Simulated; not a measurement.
The system is Pb.

```
Pb
1.0
     0.00000    2.47502    2.47502
     2.47502    0.00000    2.47502
     2.47502    2.47502    0.00000
Pb
1
Cartesian
  0.0000 0.0000 0.0000
```

| Item | Value |
| --- | --- |
| Program | unnamed code |
| Task | relaxation of cell and atoms |
| Functional | RPBE |
| Dispersion | D3(BJ) |
| Potentials or basis | built-in PAW |
| Cutoff | 420 eV (not typed: the program's choice for these potentials) |
| k mesh | 9 × 9 × 9 |
| Occupations | fermi-dirac, width 0.05 eV |
| Spin | no spin polarisation |

At the start: volume 30.32 Å³/atom.

Q: Where does the relaxation end?

A: It ends after 6 steps and the volume is 22.91 Å³/atom (-24.4 %); space group Fm-3m (No. 225, to 0.05 Å).

The path:
```
step  energy change (eV)  largest force (eV/Å)  volume (Å³)
   1              0.0000                0.0000        30.32
   2             -0.3932                0.0000        26.02
   3             -0.5102                0.0000        22.22
   4             -0.5178                0.0000        23.11
   5             -0.5186                0.0000        22.91
   6             -0.5179                0.0000        22.91
```

Final structure:
```
Pb
1.0
     0.00000    2.25422    2.25422
     2.25422    0.00000    2.25422
     2.25422    2.25422    0.00000
Pb
1
Direct
  0.00000 0.00000 0.00000
```

The cell as given is a measured one (30.32 Å³/atom); RPBE+D3(BJ) puts the equilibrium volume -24.4 % from it, thermal expansion not counted.

Caveat: the volume moved by over 15 %; the plane-wave basis is chosen anew once the cell has moved, so the energies of steps on either side of that aren't comparable; the volume moved by -24 % from the deposited cell, more than functionals usually miss; pairwise dispersion overbinds metals, which lowers pressure and volume; the PAW data sets come from PBE, with cores solved anew for the run's functional, which leaves a small shift of forces and pressure.

Time and hardware: the RPBE+D3(BJ) cell relaxation behind this took 1.1 s (wall time) on 2 threads of AMD EPYC 9B45 (Zen 5), with a peak memory of 0.37 GiB. Launch command: `dft run input.yaml --threads 2 --pin off --max-ram 5120MiB --backend cpu --events-out ev --progress --plain --runs-dir out`. The host was shared, and the program was a development build.
